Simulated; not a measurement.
**CdSe under changes of volume**

One of the cells (28.942 Å³/atom); the others are scaled copies at fixed shape and fractional positions:

```
Cd Se
1.0
     0.00000    3.07027    3.07027
     3.07027    0.00000    3.07027
     3.07027    3.07027    0.00000
Cd Se
1 1
Direct
  0.00000 0.00000 0.00000
  0.25000 0.25000 0.25000
```

Measurements of this composition are mostly on another form, of space group No. 186.

* Program: an electronic-structure code
* Functional: r2SCAN
* Potentials or basis: all-electron LAPW, scalar-relativistic
* Cutoff: 266 eV (chosen from the basis error)
* Basis error allowed: 0.001 eV/atom
* k mesh: 8 × 8 × 8
* Occupations: fermi-dirac, width 0.05 eV
* Spin: no spin polarisation

| volume (Å³/atom) | energy over the lowest point (meV/atom) | pressure (GPa) | gap on the mesh (eV) |
| --- | --- | --- | --- |
| 27.206 | 16.54 | 3.4 | 1.18 |
| 27.784 | 6.60 | 2.1 | 1.13 |
| 28.363 | 1.25 | 0.9 | 1.08 |
| 28.942 | 0.00 | -0.2 | 1.04 |
| 29.521 | ? | ? | ? |
| 30.100 | 8.13 | -2.0 | 0.95 |
| 30.679 | 16.78 | -2.8 | 0.91 |

Problem. What does the run at 29.521 Å³/atom give?

Solution. Energy over the lowest point 2.42 meV/atom; pressure -1.1 GPa; gap on the mesh 0.99 eV.

Worked out: A Birch-Murnaghan fit of order 3 (a polynomial in V^(-2/3)) to the other rows has its minimum at 28.84 Å³/atom with B0 = V·E''(V) = 52 GPa and B' = 4.6. It gives 2.42 meV/atom at 29.521 Å³/atom, against the run's 2.42, and -dE/dV = -1.1 GPa, against -1.1. A straight line through the other rows of the gap, of slope -2.24 eV per unit of ln V (its deformation potential), gives 0.99 eV, against the run's 0.99.

Energies are extrapolated to zero smearing.

Spin-orbit coupling on Cd, Se is left out.

Timing: 7 timed runs behind this (r2SCAN single point; inputs of 2 atoms) needed 9.8 to 12 s of wall time each (median 10 s), on one thread of Intel Xeon 6975P-C (Granite Rapids). Launch command: `dft run input.yaml --threads 1 --pin off --max-ram 3072MiB --backend cpu --events-out ev --progress --plain --runs-dir out`. The hosts were shared with other jobs. The program was a development build.
